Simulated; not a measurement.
Theory: DFT PBE, scalar-relativistic, plane waves, PAW. Cutoff 420 eV, Γ-centred meshes of about 0.25 Å⁻¹ or finer for metals and 0.3 Å⁻¹ for insulators (2π included), Gaussian smearing. No spin polarisation.

#1 is a structure of ZrC on record, a measured cell (COD). #2 is the lowest cell that a search over 34 trial structures found without seeing #1, relaxed at this level.

#1.

Space group Fm-3m (No. 225). a = 4.700 Å, b = 4.700 Å, c = 4.700 Å, α = 90.00°, β = 90.00°, γ = 90.00°
| atom | site | symmetry | x | y | z |
| --- | --- | --- | --- | --- | --- |
| Zr | 4b | m-3m | 0.5000 | 0.0000 | 0.0000 |
| C | 4a | m-3m | 0.0000 | 0.0000 | 0.0000 |

#2.

Space group Fm-3m (No. 225). a = 4.709 Å, b = 4.709 Å, c = 4.709 Å, α = 90.00°, β = 90.00°, γ = 90.00°
| atom | site | symmetry | x | y | z |
| --- | --- | --- | --- | --- | --- |
| Zr | 4b | m-3m | 0.5000 | 0.0000 | 0.0000 |
| C | 4a | m-3m | 0.0000 | 0.0000 | 0.0000 |

Question: Did the search find #1's structure, and how do the energies compare once #1 is relaxed?

Answer: #1 relaxes into the same structure; its volume changes by 0.5 % to 13.05 Å³/atom. The two are level, and the search found it.

Some structure types and database cells were kept out of the candidates from the start, so a known form may be missing.

Cost: of two of the runs behind this (PBE cell relaxation; inputs of 2 atoms), the shorter needed 13 s of wall time and the longer 14 s, on one thread of Arm Neoverse V1. Launch command: `dft run input.yaml --threads 1 --pin off --max-ram 2560MiB --backend cpu --events-out ev --progress --plain --runs-dir out`. The hosts were shared, so the times are rough. The program was a development build.
